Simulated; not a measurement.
## Calculated O-17 NMR of the central transition for CaH₂O₂

Cell: a computed structure from the Materials Project (it need not be an observed phase).

```cif
data_CaH2O2
_symmetry_space_group_name_H-M 'P2_1/c'
_symmetry_Int_Tables_number 14
_cell_length_a 5.3953
_cell_length_b 6.0390
_cell_length_c 5.9524
_cell_angle_alpha 90.000
_cell_angle_beta 104.639
_cell_angle_gamma 90.000
loop_
_atom_site_label
_atom_site_type_symbol
_atom_site_symmetry_multiplicity
_atom_site_Wyckoff_symbol
_atom_site_fract_x
_atom_site_fract_y
_atom_site_fract_z
Ca Ca 4 e 0.3143 0.4298 0.6876
H5 H 4 e 0.1315 0.9974 0.7001
H9 H 4 e 0.2214 0.7216 0.9201
O13 O 4 e 0.0737 0.1217 0.7768
O17 O 4 e 0.4047 0.7385 0.9939
```

One atom of each set is listed.

All values are calculated (DFT, PBE, plane waves and PAW, scalar-relativistic, 420 eV cutoff, Γ-centred 4×4×4 k-points, Fermi–Dirac smearing 0.02 eV), not measured.

O-17 has I = 5/2 and Q = -25.58 mb (Pyykkö 2018); at 28.2 T its Larmor frequency is ν₀ = 162.8 MHz. Only the quadrupole interaction is simulated: positions count from each site's isotropic chemical shift, and J coupling is left out, as are shift anisotropy and dipolar coupling, which fast spinning averages.

(1) What does the O-17 spectrum (fast magic-angle spinning) show for each site?

Results:

(1) 

| site | first shell | C_Q (MHz) | η | P_Q (MHz) | δ_QIS (ppm) | breadth (kHz) |
| --- | --- | --- | --- | --- | --- | --- |
| O13 | 1 H at 0.97 Å; also 1 H at 1.82 Å, 3 Ca at 2.40–2.48 Å | -7.95 | 0.02 | 7.95 | -14.3 | 5.02 |
| O17 | 1 H at 0.98 Å; also 4 Ca at 2.34–2.57 Å | -6.63 | 0.11 | 6.64 | -9.99 | 3.60 |

δ_QIS = −(ν_Q²/30ν₀²)[I(I+1) − 3/4](1 + η²/3) × 10⁶ ppm with ν_Q = 3|C_Q|/[2I(2I−1)]; it falls as 1/B₀² in ppm, and the breadth as 1/B₀ in kHz.

At O13 and O17 V_zz points along its bond to H (within 3°) in each case.

The largest force is 0.3 eV/Å, so the atoms aren't at the calculated equilibrium and relaxing them would move these values.

A run of the calculation behind this (20 atoms in its input) needed 26 s of wall time on one thread of Intel Xeon Platinum 8375C (Ice Lake). The command was `dft run input.yaml --threads 1 --pin off --max-ram 2560MiB --backend cpu --events-out ev --progress --plain --runs-dir out`. The host was shared, and the program was a development build.
